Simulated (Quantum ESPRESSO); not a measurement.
# CsO2 (I4/mmm) in Quantum ESPRESSO: reference runs, part 2 of 2

Quantum ESPRESSO 7.5.

**3. Single point, PBE (atoms moved at random, drawn with an rms of 0.05 Å)**

Input file pw.in:

```
&CONTROL
  calculation = 'scf'
  prefix = 'pwscf'
  outdir = './tmp'
  pseudo_dir = './pseudo'
  tprnfor = .true.
  tstress = .true.
  disk_io = 'nowf'
/
&SYSTEM
  ibrav = 0
  nat = 3
  ntyp = 2
  ecutwfc = 55
  ecutrho = 440
  nbnd = 17
  occupations = 'smearing'
  smearing = 'fd'
  degauss = 0.00367493
/
&ELECTRONS
  conv_thr = 6d-10
  electron_maxstep = 120
  mixing_beta = 0.5
/
ATOMIC_SPECIES
Cs   132.9055 Cs_pbe_v1.uspp.F.UPF
O     15.9990 O.pbe-n-kjpaw_psl.0.1.UPF
CELL_PARAMETERS angstrom
  -2.2385000000    2.2385000000    3.6750000000
   2.2385000000   -2.2385000000    3.6750000000
   2.2385000000    2.2385000000   -3.6750000000
ATOMIC_POSITIONS crystal
Cs    -0.0071530000    0.0103910000    0.0020990000
O      0.5788790000    0.5880860000    0.0111620000
O      0.4176790000    0.4102780000    0.0018230000
K_POINTS automatic
8 8 8 0 0 0
```

Potentials or basis: SSSP 1.3 efficiency PBE.

Command:

```
> OMP_NUM_THREADS=1 pw.x -in pw.in > pw.out
```

pw.out:

```text
This program is part of the open-source Quantum ESPRESSO suite
     for quantum simulation of materials; please cite
         "P. Giannozzi et al., J. Phys.:Condens. Matter 21 395502 (2009);
         "P. Giannozzi et al., J. Phys.:Condens. Matter 29 465901 (2017);
         "P. Giannozzi et al., J. Chem. Phys. 152 154105 (2020);
     in publications or presentations arising from this work. More details at

     file O.pbe-n-kjpaw_psl.0.1.UPF: wavefunction(s)  2P renormalized

     G-vector sticks info
     --------------------
     sticks:   dense  smooth     PW     G-vecs:    dense   smooth      PW
     Sum        2913    1461    487                77587    27429    5295

     Using Slab Decomposition

     bravais-lattice index     =            0
     lattice parameter (alat)  =       9.1661  a.u.
     unit-cell volume          =     497.0821 (a.u.)^3
     number of atoms/cell      =            3
     number of atomic types    =            2
     number of electrons       =        21.00
     number of Kohn-Sham states=           17
     kinetic-energy cutoff     =      55.0000  Ry
     charge density cutoff     =     440.0000  Ry
     scf convergence threshold =      6.0E-10
     mixing beta               =       0.5000
     number of iterations used =            8  plain     mixing
     Exchange-correlation= SLA  PW   PBX  PBC
                           (   1   4   3   4   0   0   0)

     celldm(1)=   9.166124  celldm(2)=   0.000000  celldm(3)=   0.000000
     celldm(4)=   0.000000  celldm(5)=   0.000000  celldm(6)=   0.000000

     crystal axes: (cart. coord. in units of alat)
               a(1) = (  -0.461498   0.461498   0.757653 )
               a(2) = (   0.461498  -0.461498   0.757653 )
               a(3) = (   0.461498   0.461498  -0.757653 )

     reciprocal axes: (cart. coord. in units 2 pi/alat)
               b(1) = (  0.000000  1.083427  0.659933 )
               b(2) = (  1.083427  0.000000  0.659933 )
               b(3) = (  1.083427  1.083427  0.000000 )

     PseudoPot. # 1 for Cs read from file:
     Cs_pbe_v1.uspp.F.UPF
     Pseudo is Ultrasoft + core correction, Zval =  9.0
     Generated by new atomic code, or converted to UPF format
     Using radial grid of  905 points,  6 beta functions with:
                l(1) =   0
                l(2) =   0
                l(3) =   1
                l(4) =   1
                l(5) =   2
                l(6) =   2
     Q(r) pseudized with  6 coefficients,  rinner =    1.500   1.500   1.500
                                                       1.500   1.500

     PseudoPot. # 2 for O  read from file:
     O.pbe-n-kjpaw_psl.0.1.UPF
     Pseudo is Projector augmented-wave + core cor, Zval =  6.0
     Generated using "atomic" code by A. Dal Corso  v.5.0.99 svn rev. 10869
     Shape of augmentation charge: BESSEL
     Using radial grid of 1095 points,  4 beta functions with:
                l(1) =   0
                l(2) =   0
                l(3) =   1
                l(4) =   1
     Q(r) pseudized with 0 coefficients

     atomic species   valence    mass     pseudopotential
     Cs                9.00   132.90550     Cs( 1.00)
     O                 6.00    15.99900     O ( 1.00)

     No symmetry found

   Cartesian axes

     site n.     atom                  positions (alat units)
         1        Cs     tau(   1) = (   0.0090652  -0.0071278   0.0008630  )
         2        O      tau(   2) = (   0.0094003   0.0009022   0.8756979  )
         3        O      tau(   3) = (  -0.0025742   0.0042569   0.6259231  )

     number of k points=   260  Fermi-Dirac smearing, width (Ry)=  0.0037

     Number of k-points >= 100: set verbosity='high' to print them.

     Dense  grid:    77587 G-vectors     FFT dimensions: (  64,  64,  64)

     Smooth grid:    27429 G-vectors     FFT dimensions: (  45,  45,  45)

     Initial potential from superposition of free atoms

     starting charge      20.9606, renormalised to      21.0000
     Starting wfcs are   21 randomized atomic wfcs

     Self-consistent Calculation

     iteration #  1     ecut=    55.00 Ry     beta= 0.50
     Davidson diagonalization with overlap
     ethr =  1.00E-02,  avg # of iterations =  4.7

     total energy              =    -146.19455708 Ry
     estimated scf accuracy    <       0.24078604 Ry

     iteration #  2     ecut=    55.00 Ry     beta= 0.50
     Davidson diagonalization with overlap
     ethr =  1.15E-03,  avg # of iterations =  3.9

     total energy              =    -146.25071825 Ry
     estimated scf accuracy    <       0.03386275 Ry

     iteration #  3     ecut=    55.00 Ry     beta= 0.50
     Davidson diagonalization with overlap
     ethr =  1.61E-04,  avg # of iterations =  2.6
[... 36 lines left out ...]
     total energy              =    -146.25774545 Ry
     estimated scf accuracy    <       0.00000002 Ry

     iteration #  9     ecut=    55.00 Ry     beta= 0.50
     Davidson diagonalization with overlap
     ethr =  7.25E-11,  avg # of iterations =  3.7

     total energy              =    -146.25774546 Ry
     estimated scf accuracy    <          1.1E-09 Ry

     iteration # 10     ecut=    55.00 Ry     beta= 0.50
     Davidson diagonalization with overlap
     ethr =  5.28E-12,  avg # of iterations =  4.3

     End of self-consistent calculation

     Number of k-points >= 100: set verbosity='high' to print the bands.

     the Fermi energy is     4.7512 ev

!    total energy              =    -146.25774547 Ry
     estimated scf accuracy    <          4.4E-10 Ry
     smearing contrib. (-TS)   =      -0.00486289 Ry
     internal energy E=F+TS    =    -146.25288257 Ry

     The total energy is F=E-TS. E is the sum of the following terms:
     one-electron contribution =     -50.38413621 Ry
     hartree contribution      =      35.02239170 Ry
     xc contribution           =     -45.07573295 Ry
     ewald contribution        =     -66.76587178 Ry
     one-center paw contrib.   =     -19.04953333 Ry

     convergence has been achieved in  10 iterations

     Forces acting on atoms (cartesian axes, Ry/au):

     atom    1 type  1   force =    -0.00111199    0.00196551   -0.00157182
     atom    2 type  2   force =     0.01289892   -0.00446406    0.30213799
     atom    3 type  2   force =    -0.01178693    0.00249856   -0.30056617

     Total force =     0.426575     Total SCF correction =     0.000039

     Computing stress (Cartesian axis) and pressure

          total   stress  (Ry/bohr**3)                   (kbar)     P=       62.01
  -0.00001758  -0.00000275   0.00006256           -2.59       -0.40        9.20
  -0.00000275  -0.00002046  -0.00001732           -0.40       -3.01       -2.55
   0.00006256  -0.00001732   0.00130272            9.20       -2.55      191.64

=------------------------------------------------------------------------------=
   JOB DONE.
=------------------------------------------------------------------------------=
```

Wall time 4.9 min (1 thread of Arm Neoverse V2, shared host); peak memory 0.53 GiB.

Results:

| Property | Result |
| --- | --- |
| Free energy | -1989.9380 eV |
| Pressure | 6.2 GPa |
| Largest force | 7.776 eV/Å |
| Band gap on the k mesh | none (metal or under the smearing width) |

Forces in eV/Å, atoms in the order of the input:
```
Cs  -0.029  0.051 -0.040
O    0.332 -0.115  7.768
O   -0.303  0.064 -7.728
```

Levels at points of the mesh, in eV from the Fermi level:
```csv
k point,band 7,band 8,band 9,band 10,band 11,band 12,band 13,band 14,band 15,band 16
"(0.00, 0.00, 0.00)",-7.56,-6.49,-6.48,-0.34,-0.34,3.05,4.36,6.06,6.42,6.46
"(0.00, 0.00, -0.50)",-7.44,-6.27,-6.14,-0.79,0.07,4.83,5.50,6.61,7.67,7.71
"(0.00, -0.50, 0.00)",-7.02,-6.99,-6.73,-0.10,-0.02,3.56,5.40,6.45,6.74,7.38
"(-0.50, -0.50, -0.50)",-7.36,-6.35,-6.34,0.12,0.12,3.16,4.76,5.83,7.46,8.16
"(-0.50, 0.50, 0.00)",-7.44,-6.27,-6.14,-0.79,0.07,4.85,5.47,6.62,7.66,7.72
"(-0.50, 0.00, 0.50)",-7.02,-6.99,-6.67,-0.08,-0.03,3.55,5.43,6.41,6.79,7.35
"(0.00, 0.50, -0.50)",-7.02,-6.99,-6.71,-0.09,-0.02,3.56,5.41,6.44,6.75,7.38
"(0.50, 0.00, 0.00)",-7.03,-6.99,-6.69,-0.09,-0.03,3.56,5.42,6.43,6.77,7.36
```

Caveat: an odd number of electrons without spin polarisation forces a metal; a magnetic or distorted state may lie lower.

**4. Single point, PBE, 23.08 Å³/atom**

Input file pw.in:

```
&CONTROL
  calculation = 'scf'
  prefix = 'pwscf'
  outdir = './tmp'
  pseudo_dir = './pseudo'
  tprnfor = .true.
  tstress = .true.
  disk_io = 'nowf'
/
&SYSTEM
  ibrav = 0
  nat = 3
  ntyp = 2
  ecutwfc = 55
  ecutrho = 440
  nbnd = 17
  occupations = 'smearing'
  smearing = 'fd'
  degauss = 0.00367493
/
&ELECTRONS
  conv_thr = 6d-10
  electron_maxstep = 120
  mixing_beta = 0.5
/
ATOMIC_SPECIES
Cs   132.9055 Cs_pbe_v1.uspp.F.UPF
O     15.9990 O.pbe-n-kjpaw_psl.0.1.UPF
CELL_PARAMETERS angstrom
  -2.1928035044    2.1928035044    3.5999789495
   2.1928035044   -2.1928035044    3.5999789495
   2.1928035044    2.1928035044   -3.5999789495
ATOMIC_POSITIONS crystal
Cs     0.0000000000    0.0000000000    0.0000000000
O      0.5811000000    0.5811000000    0.0000000000
O      0.4189000000    0.4189000000    0.0000000000
K_POINTS automatic
8 8 8 0 0 0
```

Command:

```
> OMP_NUM_THREADS=1 pw.x -in pw.in > pw.out
```

Run time: 69 s. Hardware: 1 thread of Arm Neoverse V2, shared host; peak memory 0.33 GiB.

Results (log left out):

```yaml
Free_energy: -1989.5015 eV
Pressure: 11.1 GPa
Largest_force: 12.086 eV/Å
Band_gap_on_the_k_mesh: none (metal or under the smearing width)
```

Caveat: an odd number of electrons without spin polarisation forces a metal; a magnetic or distorted state may lie lower.

**5. Single point, PBE, 23.57 Å³/atom**

pw.in, as its differences from that of step 4:

```diff
@@ -29,5 +29,5 @@
 CELL_PARAMETERS angstrom
-  -2.1928035044    2.1928035044    3.5999789495
-   2.1928035044   -2.1928035044    3.5999789495
-   2.1928035044    2.1928035044   -3.5999789495
+  -2.2082462914    2.2082462914    3.6253317493
+   2.2082462914   -2.2082462914    3.6253317493
+   2.2082462914    2.2082462914   -3.6253317493
 ATOMIC_POSITIONS crystal
```

Command:

```
> OMP_NUM_THREADS=1 pw.x -in pw.in > pw.out
```

It took 70 s on 1 thread of Arm Neoverse V2, shared host; peak memory 0.34 GiB.

It converged, with:

```yaml
Free_energy: -1989.5990 eV
Pressure: 9.8 GPa
Largest_force: 11.224 eV/Å
Band_gap_on_the_k_mesh: none (metal or under the smearing width)
```

Caveat: an odd number of electrons without spin polarisation forces a metal; a magnetic or distorted state may lie lower.

**6. Single point, PBE, 24.06 Å³/atom**

pw.in, as its differences from that of step 5:

```diff
@@ -29,5 +29,5 @@
 CELL_PARAMETERS angstrom
-  -2.2082462914    2.2082462914    3.6253317493
-   2.2082462914   -2.2082462914    3.6253317493
-   2.2082462914    2.2082462914   -3.6253317493
+  -2.2234760574    2.2234760574    3.6503348273
+   2.2234760574   -2.2234760574    3.6503348273
+   2.2234760574    2.2234760574   -3.6503348273
 ATOMIC_POSITIONS crystal
```

Potentials or basis: SSSP 1.3 efficiency PBE.

Command:

```
> OMP_NUM_THREADS=1 pw.x -in pw.in > pw.out
```

It took 69 s on 1 thread of Arm Neoverse V2, shared host; peak memory 0.35 GiB.

The run converged. Its results:

- Free energy: -1989.6851 eV
- Pressure: 8.7 GPa
- Largest force: 10.415 eV/Å
- Band gap on the k mesh: none (metal or under the smearing width)

Caveat: an odd number of electrons without spin polarisation forces a metal; a magnetic or distorted state may lie lower.

**7. Single point, PBE, 24.55 Å³/atom**

pw.in, as its differences from that of step 6:

```diff
@@ -29,5 +29,5 @@
 CELL_PARAMETERS angstrom
-  -2.2234760574    2.2234760574    3.6503348273
-   2.2234760574   -2.2234760574    3.6503348273
-   2.2234760574    2.2234760574   -3.6503348273
+  -2.2385000000    2.2385000000    3.6750000000
+   2.2385000000   -2.2385000000    3.6750000000
+   2.2385000000    2.2385000000   -3.6750000000
 ATOMIC_POSITIONS crystal
```

Command:

```
> OMP_NUM_THREADS=1 pw.x -in pw.in > pw.out
```

Run time: 70 s. Hardware: 1 thread of Arm Neoverse V2, shared host; peak memory 0.36 GiB.

The run converged. Its results:

```yaml
Free_energy: -1989.7608 eV
Pressure: 7.6 GPa
Largest_force: 9.653 eV/Å
Band_gap_on_the_k_mesh: none (metal or under the smearing width)
```

Caveat: an odd number of electrons without spin polarisation forces a metal; a magnetic or distorted state may lie lower.

**8. Single point, PBE, 25.04 Å³/atom**

pw.in, as its differences from that of step 7:

```diff
@@ -29,5 +29,5 @@
 CELL_PARAMETERS angstrom
-  -2.2385000000    2.2385000000    3.6750000000
-   2.2385000000   -2.2385000000    3.6750000000
-   2.2385000000    2.2385000000   -3.6750000000
+  -2.2533249354    2.2533249354    3.6993384576
+   2.2533249354   -2.2533249354    3.6993384576
+   2.2533249354    2.2533249354   -3.6993384576
 ATOMIC_POSITIONS crystal
```

Command:

```
> OMP_NUM_THREADS=1 pw.x -in pw.in > pw.out
```

Run time: 71 s. Hardware: 1 thread of Arm Neoverse V2, shared host; peak memory 0.36 GiB.

The run converged. Its results:

* Free energy: -1989.8273 eV
* Pressure: 6.6 GPa
* Largest force: 8.935 eV/Å
* Band gap on the k mesh: none (metal or under the smearing width)

Caveat: an odd number of electrons without spin polarisation forces a metal; a magnetic or distorted state may lie lower.

**9. Single point, PBE, 25.54 Å³/atom**

pw.in, as its differences from that of step 8:

```diff
@@ -29,5 +29,5 @@
 CELL_PARAMETERS angstrom
-  -2.2533249354    2.2533249354    3.6993384576
-   2.2533249354   -2.2533249354    3.6993384576
-   2.2533249354    2.2533249354   -3.6993384576
+  -2.2679573255    2.2679573255    3.7233608090
+   2.2679573255   -2.2679573255    3.7233608090
+   2.2679573255    2.2679573255   -3.7233608090
 ATOMIC_POSITIONS crystal
```

Potentials or basis: SSSP 1.3 efficiency PBE.

Command:

```
> OMP_NUM_THREADS=1 pw.x -in pw.in > pw.out
```

Wall time 72 s (1 thread of Arm Neoverse V2, shared host); peak memory 0.37 GiB.

The run converged. Its results:

* Free energy: -1989.8851 eV
* Pressure: 5.8 GPa
* Largest force: 8.259 eV/Å
* Band gap on the k mesh: none (metal or under the smearing width)

Caveat: an odd number of electrons without spin polarisation forces a metal; a magnetic or distorted state may lie lower.

**10. Single point, PBE, 26.03 Å³/atom**

pw.in, as its differences from that of step 9:

```diff
@@ -29,5 +29,5 @@
 CELL_PARAMETERS angstrom
-  -2.2679573255    2.2679573255    3.7233608090
-   2.2679573255   -2.2679573255    3.7233608090
-   2.2679573255    2.2679573255   -3.7233608090
+  -2.2824033030    2.2824033030    3.7470771224
+   2.2824033030   -2.2824033030    3.7470771224
+   2.2824033030    2.2824033030   -3.7470771224
 ATOMIC_POSITIONS crystal
```

Command:

```
> OMP_NUM_THREADS=1 pw.x -in pw.in > pw.out
```

It took 74 s on 1 thread of Arm Neoverse V2, shared host; peak memory 0.37 GiB.

It converged, with:

```
Free energy            : -1989.9352 eV
Pressure               : 4.9 GPa
Largest force          : 7.621 eV/Å
Band gap on the k mesh : none (metal or under the smearing width)
```

Caveat: an odd number of electrons without spin polarisation forces a metal; a magnetic or distorted state may lie lower.

**11. Equation of state, PBE**

This step only gathers the single runs of the series.

Results:

```
Equilibrium volume : outside the volumes run
```

Energy against volume, from the lowest point:
| volume (Å³/atom) | energy (meV/atom) |
| --- | --- |
| 23.080 | 144.55 |
| 23.571 | 112.06 |
| 24.062 | 83.37 |
| 24.553 | 58.11 |
| 25.044 | 35.97 |
| 25.535 | 16.68 |
| 26.027 | 0.00 |

**12. The runs side by side**

```tsv
task	cell	gap on the mesh (eV)	pressure (GPa)	largest force (eV/Å)
single point	as given	none	7.6	9.65
single point	atoms moved at random, drawn with an rms of 0.05 Å	none	6.2	7.78
equation of state	as given	-	-	-
```

Alike in all rows: level PBE; potentials or basis SSSP 1.3 efficiency PBE; no spin polarisation; k mesh 8 × 8 × 8; cutoff (eV) 748; smearing fermi-dirac 0.05 eV.

Caveats: an odd number of electrons without spin polarisation forces a metal (some runs); a magnetic or distorted state may lie lower (some runs).

Absolute energies hang on the potentials; compare differences alone.
